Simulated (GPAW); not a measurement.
Ge:

```
Ge
1.0
     0.00000    2.82891    2.82891
     2.82891    0.00000    2.82891
     2.82891    2.82891    0.00000
Ge
2
Direct
  0.75000 0.75000 0.75000
  0.50000 0.50000 0.50000
```

```yaml
Program: GPAW 26.7.0
Task: relaxation of cell and atoms
Functional: revPBE
Potentials_or_basis: the program's PAW data sets (release 1.2.1) made for this functional
Cutoff: 600 eV
Basis: pw
k_mesh: 8 × 8 × 8
Occupations: fermi-dirac, width 0.05 eV
Spin: no spin polarisation
```

At the start: pressure 5.2 GPa; volume 22.64 Å³/atom.

Q: Where does the relaxation end?

A: Over 12 steps the energy falls by 27.8 meV/atom and the volume is 24.51 Å³/atom (+8.3 %); space group Fd-3m (No. 227, to 0.05 Å).

Step by step:
| step | energy change (eV) | largest force (eV/Å) | pressure (GPa) | volume (Å³) |
| --- | --- | --- | --- | --- |
| 1 | 0.0000 | 0.0000 | 5.20 | 45.28 |
| 2 | -0.0150 | 0.0000 | 4.36 | 45.78 |
| 3 | -0.0364 | 0.0000 | 2.90 | 46.72 |
| 4 | -0.0523 | 0.0000 | 1.14 | 47.99 |
| 5 | -0.0548 | 0.0000 | -0.55 | 49.41 |
| 6 | -0.0548 | 0.0000 | -0.54 | 49.39 |
| 7 | -0.0549 | 0.0000 | -0.50 | 49.36 |
| 8 | -0.0551 | 0.0000 | -0.45 | 49.32 |
| 9 | -0.0552 | 0.0000 | -0.39 | 49.26 |
| 10 | -0.0554 | 0.0000 | -0.31 | 49.19 |
| 11 | -0.0555 | 0.0000 | -0.22 | 49.11 |
| 12 | -0.0556 | 0.0000 | -0.13 | 49.03 |

Final structure:
```yaml
crystal:
  lattice:
    - [0.00000, 2.90493, 2.90493]
    - [2.90493, 0.00000, 2.90493]
    - [2.90493, 2.90493, 0.00000]
  atoms:
    - { symbol: Ge, position: [0.75000, 0.75000, 0.75000] }
    - { symbol: Ge, position: [0.50000, 0.50000, 0.50000] }
```

The cell as given is a measured one (22.64 Å³/atom); revPBE puts the equilibrium volume +8.3 % from it, thermal expansion not counted.

Caveat: the real-space grid changes only in steps as the cell moves.

Time and hardware: the revPBE cell relaxation behind this (2 atoms in its input) took 98 s on one thread of Arm Neoverse V1. The host was shared with other jobs.
